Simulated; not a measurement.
SbPd:

```
CELL_PARAMETERS angstrom
4.07530 0.00000 0.00000
-2.03765 3.52931 0.00000
0.00000 0.00000 5.59100
ATOMIC_POSITIONS crystal
Sb 0.66667 0.33333 0.75000
Sb 0.33333 0.66667 0.25000
Pd 0.00000 0.00000 0.50000
Pd 0.00000 0.00000 0.00000
```

Base run:

- Program: an electronic-structure code
- Functional: PBEsol
- Potentials or basis: built-in PAW
- Cutoff: 420 eV
- Density cutoff: 1680 eV
- k mesh: 8 × 8 × 5
- Occupations: fermi-dirac, width 0.05 eV
- Spin: no spin polarisation
- Hubbard terms: Pd d U = 6 eV

Its results: band gap on the k mesh none (metal or under the smearing width); pressure 1.3 GPa.

Task: The run is repeated on the same cell with these changes: hubbard terms from Pd d U = 6 eV to none; hubbard projectors from ortho-atomic (the default) to none. What comes out?

Result: Band gap on the k mesh none (metal or under the smearing width); pressure 0.5 GPa.

Caveats: the PAW data sets come from PBE, with cores solved anew for the run's functional, which leaves a small shift of forces and pressure; U without spin polarisation on a metal has little footing (some runs); the U is typed as a test and isn't derived for this compound (some runs).

Not every run made on this cell is shown here.

Wall times with 4 atoms in the input: PBEsol band structure, 9.2 s on 2 threads of AMD EPYC 7R13 (Zen 3); PBEsol+U band structure, 39 s on one thread of Intel Xeon at 2.3 GHz. This isn't a like-for-like benchmark. The hosts were shared, so the times are rough. The program was a development build.
